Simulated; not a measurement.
Runs of the program on SrFeO3. The structure is cubic, space group Pm-3m (No. 221). The conventional cell has a = 3.829 Å, b = 3.829 Å, c = 3.829 Å, α = 90.00°, β = 90.00°, γ = 90.00°. Sr (site symmetry m-3m) is surrounded by 12 O at 2.71 Å. Fe (site symmetry m-3m) has 6 O at 1.91 Å as nearest neighbours. O (site symmetry 4/mmm) is surrounded by 2 Fe at 1.91 Å. The cell is a database's computed one.

| task | level | U | cutoff (eV) | hubbard projectors | double counting | points for each segment of the path | gap on the mesh (eV) | pressure (GPa) | moment (μB) |
| --- | --- | --- | --- | --- | --- | --- | --- | --- | --- |
| single point | PBEsol+U | Fe d U = 3 eV | 420 | ortho-atomic (the default) | fll (the default) | - | none | -0.1 | 3.99 |
| single point | PBEsol+U | Fe d U = 6 eV | 420 | ortho-atomic (the default) | fll (the default) | - | none | 4.2 | 4.10 |
| single point | PBEsol | - | 420 | - | - | - | none | -7.1 | 3.10 |
| band structure | r2SCAN | - | 500 | - | - | 14 | none | (b) | 3.80 |
| single point | PBEsol+U | Fe d U = 8 eV | 420 | ortho-atomic (the default) | fll (the default) | - | none | 7.0 | (a) |
| band structure | revPBE | - | 420 | - | - | 14 | none | (c) | 3.11 |
| single point | PBEsol+U | Fe d U = 4 eV | 420 | ortho-atomic (the default) | fll (the default) | - | none | 1.2 | 4.00 |
| single point | PBEsol+U | Fe d U = 2 eV | 420 | ortho-atomic (the default) | fll (the default) | - | none | -2.5 | 3.76 |

Alike in all rows: potentials or basis built-in PAW; spin collinear, ferromagnetic start; cell as given; k mesh 5 × 5 × 5; smearing fermi-dirac 0.05 eV.

Q: Fill in the values left out.

A: (a) 4.24; (b) -0.7; (c) 4.0.

Caveats: a cell with one magnetic atom can't hold antiferromagnetic order, which such compounds often take; the PAW data sets come from PBE, with cores solved anew for the run's functional, which leaves a small shift of forces and pressure; the magnetic or orbital state may not be the lowest (some runs); semilocal functionals often make such compounds metallic where correlation or magnetic order opens a gap, which also shifts bond lengths (some runs).

A k mesh can miss the band edges, and the runs leave out spin-orbit coupling on Sr.

A gap of «none» marks a metal or a gap under the smearing width.

Runs at the PBE level aren't shown here.

Wall-clock times with 5 atoms in the input: PBEsol single point, 2.1 s; revPBE band structure, 8.8 s; r2SCAN band structure, 13 s; PBEsol+U single point (5 runs), 3.2 to 28 s each. They ran on 2 threads of Intel Xeon Platinum 8259CL (Skylake/Cascade Lake). Launch command: `dft run input.yaml --threads 2 --pin off --max-ram 5632MiB --backend cpu --events-out ev --progress --plain --runs-dir out`. The times give a sense of scale, and aren't a controlled comparison. The hosts were shared, and the program was a development build.
